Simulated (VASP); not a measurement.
# HfB (Fm-3m) in VASP: further runs

Runs on HfB. Level: PBE. Tasks: single point.

All numbers are computed with VASP 6.6.1; they aren't measurements. Logs are shortened: lines on timing, memory, paths and dates and some standing lists are left out, and cuts for length are marked.

**1. The structure**

Symmetry: Fm-3m, No. 225, cubic system. Conventional cell: a = 4.620 Å, b = 4.620 Å, c = 4.620 Å, α = 90.00°, β = 90.00°, γ = 90.00°. Hf (site symmetry m-3m) has 6 B at 2.31 Å as nearest neighbours. B (site symmetry m-3m) is surrounded by 6 Hf at 2.31 Å.

**2. Single point, PBE**

INCAR

```
SYSTEM = HfB
  PREC = Accurate
  ENCUT = 460
  EDIFF = 1E-4
  ISMEAR = 0
  SIGMA = 0.2
  LREAL = .FALSE.
  LASPH = .TRUE.
  NELM = 100
  ALGO = Normal
  ISIF = 2
  LWAVE = .FALSE.
  LCHARG = .FALSE.
  GGA = PE
  ADDGRID = .FALSE.
```

KPOINTS

```
Automatic mesh
0
G
  11 11 11
  0 0 0
```

POSCAR

```
HfB
1.0
    0.0000000000      2.3100000000      2.3100000000
    2.3100000000      0.0000000000      2.3100000000
    2.3100000000      2.3100000000      0.0000000000
Hf B
1 1
Direct
    0.5000000000      0.5000000000      0.5000000000
    0.0000000000      0.0000000000      0.0000000000
```

Potentials or basis: VASP PAW PBE potentials, release 64 (Hf_pv, B_s).

On the command line:

```
$ cat potpaw_PBE.64/Hf_pv/POTCAR potpaw_PBE.64/B_s/POTCAR > POTCAR
$ mpirun -np 1 vasp_std > vasp.out
```

OUTCAR:

```text
SYSTEM = HfB
   PREC = Accurate
   ENCUT = 460
   EDIFF = 1E-4
   ISMEAR = 0
   LREAL = .FALSE.
   LASPH = .TRUE.
   NELM = 100
   ISIF = 2
   GGA = PE

 Found     56 irreducible k-points:

 Following reciprocal coordinates:
            Coordinates               Weight
  0.000000  0.000000  0.000000      1.000000
  0.090909  0.000000  0.000000      8.000000
  0.181818  0.000000  0.000000      8.000000
  0.272727  0.000000  0.000000      8.000000
  0.363636  0.000000  0.000000      8.000000
  0.454545  0.000000  0.000000      8.000000
   k-points           NKPTS =     56   k-points in BZ     NKDIM =     56   number of bands    NBANDS=     10
   number of dos      NEDOS =    301   number of ions     NIONS =      2
   total plane-waves  NPLWV =  13824
   dimension x,y,z NGX =    24 NGY =   24 NGZ =   24
   dimension x,y,z NGXF=    48 NGYF=   48 NGZF=   48
   ions per type =               1   1
   NGX,Y,Z   is equivalent  to a cutoff of  12.21, 12.21, 12.21 a.u.
   NGXF,Y,Z  is equivalent  to a cutoff of  24.43, 24.43, 24.43 a.u.
 SYSTEM =  HfB
   PREC   = accura    normal or accurate (medium, high low for compatibility)
   ISTART =      0    job   : 0-new  1-cont  2-samecut
   ICHARG =      2    charge: 1-file 2-atom 10-const
   ISPIN  =      1    spin polarized calculation?
   LNONCOLLINEAR =      F non collinear calculations
   LSORBIT =      F    spin-orbit coupling
   LASPH  =      T    aspherical Exc in radial PAW
   ENCUT  =  460.0 eV  33.81 Ry    5.81 a.u.   5.71  5.71  5.71*2*pi/ulx,y,z
   NELM   =    100;   NELMIN=  2; NELMDL= -5     # of ELM steps
   EDIFF  = 0.1E-03   stopping-criterion for ELM
   LREAL  =      F    real-space projection
   EDIFFG = 0.1E-02   stopping-criterion for IOM
   NSW    =      0    number of steps for IOM
   IBRION =     -1    ionic relax: 0-MD 1-quasi-New 2-CG
   NFREE  =      0    steps in history (QN), initial steepest desc. (CG)
   ISIF   =      2    stress and relaxation
   ISYM   =      2    0-nonsym 1-usesym 2-fastsym
   POTIM  = 0.5000    time-step for ionic-motion
   TEBEG  =    0.0;   TEEND  =   0.0 temperature during run
   PSTRESS=    0.0 pullay stress
   NELECT =      13.0000    total number of electrons
   NUPDOWN=      -1.0000    fix difference up-down
   EMIN   =  10.00;   EMAX   =-10.00  energy-range for DOS
   EFERMI =   0.00;   METHOD = LEGACY
   ISMEAR =     0;   SIGMA  =   0.20  broadening in eV -4-tet -1-fermi 0-gaus
   EFERMI_NEDOS =   21; number of points for ismear=-14 and -15
   IALGO  =     38    algorithm
   IMIX   =      4    mixing-type and parameters
     AMIX     =   0.40;   BMIX     =  1.00
     AMIX_MAG =   1.60;   BMIX_MAG =  1.00
  volume/ion in A,a.u.               =      12.33        83.18
  Fermi-wavevector in a.u.,A,eV,Ry     =   1.322617  2.499383 23.800871  1.749315
  Thomas-Fermi vector in A             =   2.452285
   LORBIT       =      0    0 simple, 1 ext, 2 COOP (PROOUT), +10 PAW based schemes
   GGA     = PE    functional components
   LHFCALC =     F    Hartree Fock is set to
   AEXX    =    0.0000 exact exchange contribution
   IVDW    =     0    specifies the selected vdW correction
   LEPSILON=     F    determine dielectric tensor
   LRPA    =     F    only Hartree local field effects (RPA)
 non-spin polarized calculation
 Gauss-broadening in eV      SIGMA  =   0.20
  energy-cutoff  :      460.00
  volume of cell :       24.65
 maximum number of plane-waves:       564
   NGX = 11   NGY = 11   NGZ = 11

 number of electron      13.0000002 magnetization

 Free energy of the ion-electron system (eV)
  ---------------------------------------------------
  ext. energy  EPLUGINS =         0.00000000
  ---------------------------------------------------
  free energy    TOTEN  =       -17.15756262 eV

  energy without entropy =      -17.13500260  energy(sigma->0) =      -17.14628261

 E-fermi :   5.7700     XC(G=0): -12.2674

 val. band max:        5.7666054694   @ k =   0.2727   0.1818   0.0000
 cond. band min:       5.7766866579   @ k =   0.1818   0.0000   0.0000
 fundamental gap:      0.0100811885
 Fermi energy:         5.7699931162

 k-point     1 :       0.0000    0.0000    0.0000
  band No.  band energies     occupation
      1     -22.5671      2.00000
      2     -22.5671      2.00000
      3     -22.5671      2.00000
      4      -3.8446      2.00000
      5       7.9327      0.00000
      6       7.9328      0.00000
      7       7.9328      0.00000
      8       9.6868      0.00000
      9       9.6868      0.00000
     10       9.6869      0.00000

 k-point     2 :       0.0909    0.0000    0.0000
  band No.  band energies     occupation
      1     -22.6292      2.00000
      2     -22.5733      2.00000
      3     -22.5733      2.00000
      4      -3.6054      2.00000
      5       7.1479      0.00000
      6       7.6577      0.00000
      7       7.6577      0.00000
      8       8.6709      0.00000
      9       8.6709      0.00000
     10      10.0923      0.00000

 k-point     3 :       0.1818    0.0000    0.0000
  band No.  band energies     occupation
      1     -22.7920      2.00000
      2     -22.5901      2.00000
      3     -22.5901      2.00000
      4      -2.9287      2.00000
      5       5.7767      0.96225
      6       6.4975      0.00000
      7       6.4975      0.00000
      8       9.0839      0.00000
      9       9.0839      0.00000
     10      10.5631      0.00000

 k-point     4 :       0.2727    0.0000    0.0000
  band No.  band energies     occupation
      1     -22.9975      2.00000
      2     -22.6119      2.00000
      3     -22.6119      2.00000
      4      -1.9253      2.00000
      5       4.3930      2.00000
      6       5.4685      1.96697
      7       5.4685      1.96697
      8      10.0328      0.00000
      9      10.0328      0.00000
     10      11.0165      0.00000

 k-point     5 :       0.3636    0.0000    0.0000
  band No.  band energies     occupation
      1     -23.1794      2.00000
      2     -22.6318      2.00000
      3     -22.6318      2.00000
      4      -0.7485      2.00000
      5       3.1102      2.00000
      6       4.7609      2.00000
      7       4.7609      2.00000
      8      11.1899      0.00000
      9      11.1899      0.00000
     10      11.7259      0.00000

 k-point     6 :       0.4545    0.0000    0.0000
  band No.  band energies     occupation
      1     -23.2845      2.00000
      2     -22.6435      2.00000
      3     -22.6435      2.00000
      4       0.4024      2.00000
      5       1.9696      2.00000
      6       4.4026      2.00000
      7       4.4026      2.00000
      8      12.1229      0.00000
      9      12.1229      0.00000
     10      12.8537      0.00000

 [... further k-points ...]

------------------------ aborting loop because EDIFF is reached ----------------------------------------

  FORCE on cell =-STRESS in cart. coord.  units (eV):
  Direction    XX          YY          ZZ          XY          YZ          ZX
  --------------------------------------------------------------------------------------
  -------------------------------------------------------------------------------------
  Total        4.7227288      4.7227288      4.7227288      0.0000000      0.0000000      0.0000000
  in kB      306.9288097    306.9288097    306.9288097      0.0000000      0.0000000      0.0000000
  external PRESSURE =     306.9288097 kB  Pullay stress =       0.0000000 kB

 VOLUME and BASIS-vectors are now :
 -----------------------------------------------------------------------------
  energy-cutoff  :      460.00
  volume of cell :       24.65
      direct lattice vectors                 reciprocal lattice vectors
     0.000000000  2.310000000  2.310000000    -0.216450216  0.216450216  0.216450216
     2.310000000  0.000000000  2.310000000     0.216450216 -0.216450216  0.216450216
     2.310000000  2.310000000  0.000000000     0.216450216  0.216450216 -0.216450216

 POSITION                                       TOTAL-FORCE (eV/Angst)
 -----------------------------------------------------------------------------------
      2.31000      2.31000      2.31000         0.000000      0.000000      0.000000
      0.00000      0.00000      0.00000        -0.000000     -0.000000     -0.000000
 -----------------------------------------------------------------------------------
    total drift:                                0.000000     -0.000000      0.000000

  FREE ENERGIE OF THE ION-ELECTRON SYSTEM (eV)
  ---------------------------------------------------
  free  energy   TOTEN  =       -17.1575626171 eV

  energy  without entropy=      -17.1350025952  energy(sigma->0) =      -17.14628261
```

It took 3.8 s on 1 thread of Intel Xeon 6975P-C (Granite Rapids), shared host; peak memory 0.14 GiB.

The run converged, but some of its settings lie outside the range that counts as converged, so its numbers aren't taken as properties of the crystal.

Results:

| Property | Result |
| --- | --- |
| Free energy | -17.1576 eV |
| Pressure | 30.7 GPa |
| Band gap on the k mesh | none (metal or under the smearing width) |

Caveat: the pressure on the cell as given is tens of GPa.

**3. Single point, PBE**

INCAR is that of step 2.

KPOINTS is that of step 2.

POSCAR

```
HfB
1.0
    0.0000000000      2.3100000000      2.3100000000
    2.3100000000      0.0000000000      2.3100000000
    2.3100000000      2.3100000000      0.0000000000
Hf B
1 1
Direct
    0.5151560000      0.4972490000      0.5170180000
   -0.0078840000     -0.0130770000      0.0248910000
```

Potentials or basis: VASP PAW PBE potentials, release 64 (Hf_pv, B_s).

On the command line:

```
$ cat potpaw_PBE.64/Hf_pv/POTCAR potpaw_PBE.64/B_s/POTCAR > POTCAR
$ mpirun -np 1 vasp_std > vasp.out
```

Run time: 31 s. Hardware: 1 thread of Intel Xeon 6975P-C (Granite Rapids), shared host; peak memory 0.28 GiB.

The run converged, but some of its settings lie outside the range that counts as converged, so its numbers aren't taken as properties of the crystal.

Results:

| Item | Value |
| --- | --- |
| Free energy | -17.1164 eV |
| Pressure | 31.2 GPa |
| Largest force | 0.976 eV/Å |
| Band gap on the k mesh | none (metal or under the smearing width) |

**4. The reference run**

An earlier run on the cell as given: functional PBE; potentials or basis VASP PAW PBE potentials, release 64 (Hf_pv, B); cutoff 520 eV; k mesh 10 × 10 × 10; occupations fermi-dirac, width 0.05 eV; no spin polarisation.

- Pressure: 30.5 GPa
- Band gap on the k mesh: none (metal or under the smearing width)
